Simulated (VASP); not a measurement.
ZrPbO3:

```xyz
5
Lattice="4.1173 0.0000 0.0000 0.0000 2.9310 2.9963 0.0000 -2.9310 2.9963" Properties=species:S:1:pos:R:3 pbc="T T T"
Zr    2.0586    0.0000    3.0441
Pb    0.0000    0.0000    5.6975
O     2.0586   -1.5619    1.7698
O     2.0586    1.5619    1.7698
O     0.0000    0.0000    3.3413
```

The cell comes from a database or a generator and needn't be the stable form of this composition.

Base run:

```yaml
Program: VASP 6.6.1
Functional: r2SCAN
Potentials_or_basis: VASP PAW PBE potentials, release 64 (Zr_sv, Pb_d, O)
Cutoff: 520 eV
k_mesh: 6 × 6 × 6
Occupations: gaussian, width 0.02 eV
Spin: no spin polarisation
```

Its results: band gap on the k mesh 3.10 eV, indirect (least direct gap 3.35 eV); pressure 2.4 GPa.

Q: The run is repeated on the same cell with these changes: functional from r2SCAN to PBEsol; further incar settings from ALGO = Normal; EDIFF = 1e-06; NBANDS = 30 to ALGO = Fast; EDIFF = 1e-06; NBANDS = 30. What comes out?

A: Band gap on the k mesh 2.59 eV, indirect (least direct gap 2.83 eV); pressure 0.1 GPa.

Caveats: the PAW data sets were made with another functional, which shifts forces and pressure a little; spin-orbit coupling is left out, which as a rule narrows the gap of such compounds by several tenths of an eV.

Wall time of the runs with 5 atoms in the input: PBEsol band structure, 4.1 min; r2SCAN band structure, 9.9 min. They ran on one MPI rank of Intel Xeon Platinum 8559C (Emerald Rapids). Launch command: `mpirun -np 1 vasp_std > vasp.out`. This isn't a like-for-like benchmark. The hosts were shared with other jobs, which can slow a run.
